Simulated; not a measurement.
A (001) slab of TiAl (P4/mmm (No. 123)), 5 planes, outer planes Ti (top) and Ti (bottom), with 5 atoms (Ti3Al2) in a surface cell of A = 7.964 Å², as cut from the bulk:

```yaml
crystal:
  lattice:
    - [2.82209, 0.00000, 0.00000]
    - [0.00000, 2.82209, 0.00000]
    - [0.00000, 0.00000, 23.15353]
  atoms:
    - { symbol: Ti, position: [0.00000, 0.00000, 0.32392] }
    - { symbol: Al, position: [0.50000, 0.50000, 0.41196] }
    - { symbol: Ti, position: [0.00000, 0.00000, 0.50000] }
    - { symbol: Al, position: [0.50000, 0.50000, 0.58804] }
    - { symbol: Ti, position: [0.00000, 0.00000, 0.67608] }
```

Level of theory: DFT PBE, scalar-relativistic, plane waves, PAW. Plane waves to 420 eV, a k mesh through Γ of 12×12×1 on the computed 5-atom cell and Gaussian smearing (0.10 eV); no spin polarisation.

The relaxed slab holds 2 formula units of TiAl and 1 further Ti. Against those formula units in the bulk and the further Ti in its standard state it lies 2.206 eV higher. The formation energy of TiAl from the standard states is -0.811 eV a formula unit (uncorrected, no zero-point or thermal terms).

Question: Over what range can the chemical potential of Ti vary, and what is the surface energy at both ends?

Answer: In contact with the bulk, μ(Ti) + μ(Al) is fixed. With Δμ counted from the standard states, Δμ(Ti) ≤ 0 keeps elemental Ti from forming, and Δμ(Al) ≤ 0 requires Δμ(Ti) ≥ ΔH = -0.811 eV. Other compounds of Ti and Al can narrow this range. Then γ, the mean of both faces, = [2.206 eV − 1.00·Δμ(Ti)]/(2A). At the Ti-rich end (Δμ = 0): 2.206/(2 × 7.964) × 16.02 = 2.22 J/m². At the Ti-poor end: (2.206 + 0.811)/(2 × 7.964) × 16.02 = 3.03 J/m².

Question: How does its energy depend on growth conditions?

Answer: It carries an excess of Ti, so its energy falls by 1.01 J/m² for each eV that μ(Ti) rises: Ti-rich conditions lower it; whether it appears depends on the other terminations.

The Ti-terminated (001) face costs 2.22 J/m² at the Ti-rich end and 3.03 J/m² at the Ti-poor end, so even equilibrium with elemental Ti leaves a substantial surface energy. Because the slab as cut has equivalent faces, the mean describes each of them and hides no cheap-and-costly pair. The slope follows from stoichiometry alone, while the spread between the limits reflects the strength of Ti–Al mixing: the more exothermic the compound, the further the Ti reservoir can be depleted before Al separates.

The cost itself probably comes from lost Ti–Al bonding and unsaturated Ti d states. In this layered order, cutting along (001) removes the Al neighbours on one side of each surface Ti atom but leaves its in-plane Ti neighbours. Metallic rehybridisation within the surface layer can recover only part of that loss. With a single Ti plane between the subsurface Al layers, the slab doesn't establish how far these values are from the thick-slab limit.

Cost: 6 of the runs behind this took 1.9 to 93 s of wall time each (median 10 s), on 1 to 4 threads of AMD EPYC 9R45 (Zen 5) or Intel Xeon Platinum 8259CL (Skylake/Cascade Lake), where recorded. Of these: PBE cell relaxation (2 atoms), 11 s on one thread; PBE single point (2 runs, 2 to 5 atoms), 9.3 to 20 s each on one thread; PBE relaxation (5 atoms), 93 s on one thread. Launch command of the longest: `dft run input.yaml --threads 1 --pin off --max-ram 2560MiB --backend cpu --events-out ev --progress --plain --runs-dir out`. Each time covers all that its run computed. Some hosts were shared, so the times are rough. The program was a development build.
